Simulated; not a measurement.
Does relaxation matter for the field gradients of YB₁₂?

Start: a COD entry.

Space group Fm-3m (No. 225); a = 7.5000 Å.

| site | Wyckoff | site symmetry | x | y | z |
| --- | --- | --- | --- | --- | --- |
| Y | 4a | m-3m | 0.0000 | 0.0000 | 0.0000 |
| B | 48i | m.m2 | 0.5000 | 0.6706 | 0.6706 |

One atom of each set is listed; the run and its k-mesh use a cell of 13 atoms with edges of 5.30, 5.30, 5.30 Å.

All values are calculated (DFT, PBE, plane waves and PAW, scalar-relativistic, 420 eV cutoff, Γ-centred 8×8×8 k-points, Fermi–Dirac smearing 0.05 eV), not measured.

The largest force at the start is 0.77 eV/Å. Relaxing the ions at fixed cell moves them by 0.018 Å at most (atom 2, B) and 0.018 Å rms. End positions:

Y (0.0000, 0.0000, 0.0000)
B (0.5000, 0.6689, 0.6689)

```tsv
site	moved (Å)	first shell before	first shell after	V_zz before (10²¹ V/m²)	η before
B	0.018	5 B at 1.68–1.81 Å	5 B at 1.72–1.79 Å	-1.20	0.93
```

(1) What are V_zz and η after the relaxation?

## Answers

(1) 

| site | V_zz after | η after | change of V_zz |
| --- | --- | --- | --- |
| B | 1.12 | 0.90 | – |

The largest change of V_zz along a kept axis is on Y (not in the table), by 0.00. The whole tensor moves most on B, by 0.14 along its most changed direction. On B the largest principal value lies along another axis in the second run, so the two V_zz can't be compared directly. Sites without a gradient aren't listed.

With no gap above 0.1 eV, as in a metal, the gradients converge slowly in k; expect changes of a tenth or more on a denser mesh.

Of two timed runs behind this (inputs of 13 atoms), the shorter needed 16 s of wall time and the longer 34 s, on one thread of Arm Neoverse N1. Launch command: `dft run input.yaml --threads 1 --pin off --max-ram 2560MiB --backend cpu --events-out ev --progress --plain --runs-dir out`. The hosts were shared, and the program was a development build.
